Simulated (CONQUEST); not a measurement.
Input of a CONQUEST 1.3 run:

Contents of Conquest_input:

```
IO.Title LaSi2Ir2
IO.Coordinates coords.dat
IO.FractionalAtomicCoords T
IO.Iprint 2
IO.Iprint_init 1
General.NumberOfSpecies 3
General.PseudopotentialType hamann
AtomMove.TypeOfRun static
AtomMove.FullStress T
Grid.GridCutoff 120
DM.SolutionMethod diagon
Diag.MPMesh T
Diag.GammaCentred T
Diag.MPMeshX 7
Diag.MPMeshY 7
Diag.MPMeshZ 3
Diag.kT 0.00183747
minE.SCTolerance 1e-6
SC.MaxIters 100
IO.AtomChargeOutput T
%block ChemicalSpeciesLabel
1 192.220 Ir
2 138.910 La
3 28.090 Si
%endblock
```

coords.dat

```
    7.7365387542     0.0000000000     0.0000000000
    0.0000000000     7.7365387542     0.0000000000
    0.0000000000     0.0000000000    19.3659133252
10
  0.4801795000   0.0007495000   0.2514075000 1 T T T
  0.9801795000   0.5007495000   0.7514075000 1 T T T
  0.4947765000   0.9966895000   0.7499855000 1 T T T
  0.9947765000   0.4966895000   0.2499855000 1 T T T
  0.0066730000   0.9846000000   0.9979620000 2 T T T
  0.5066730000   0.4846000000   0.4979620000 2 T T T
  0.4954075000   0.5080515000   0.1312815000 3 T T T
  0.9954075000   0.0080515000   0.6312815000 3 T T T
  0.4913815000   0.5144955000   0.8748885000 3 T T T
  0.9913815000   0.0144955000   0.3748885000 3 T T T
```

Potentials or basis: PseudoDojo NC PBE, DZP, grid cutoff 120 Ha.

The run is started by

```console
$ OMP_NUM_THREADS=1 Conquest
```

Question: Estimate the Mulliken charges.

Answer: Ir -0.12; La +1.06; Si -0.38, -0.44 e.

Question: Estimate the band gap on the k mesh.

Answer: None (metal or under the smearing width).

Question: Predict the pressure.

Answer: 12.0 GPa.

Stress tensor (GPa, compression positive):
```
12.42 -0.36 -0.80
-0.36 12.26 -0.44
-0.80 -0.44 11.44
```

Caveat: the box holds several primitive cells, so bands are folded and the points are those of the box's own zone; the basis of atomic orbitals isn't converged, which shifts pressures, moduli and gaps. The run has no spin-orbit coupling, so splittings on Ir, La are missing.

Cost: the PBE single point behind this took 6.7 min of wall time on one thread of Intel Xeon Platinum 8259CL (Skylake/Cascade Lake). The host was shared, so the time is rough.
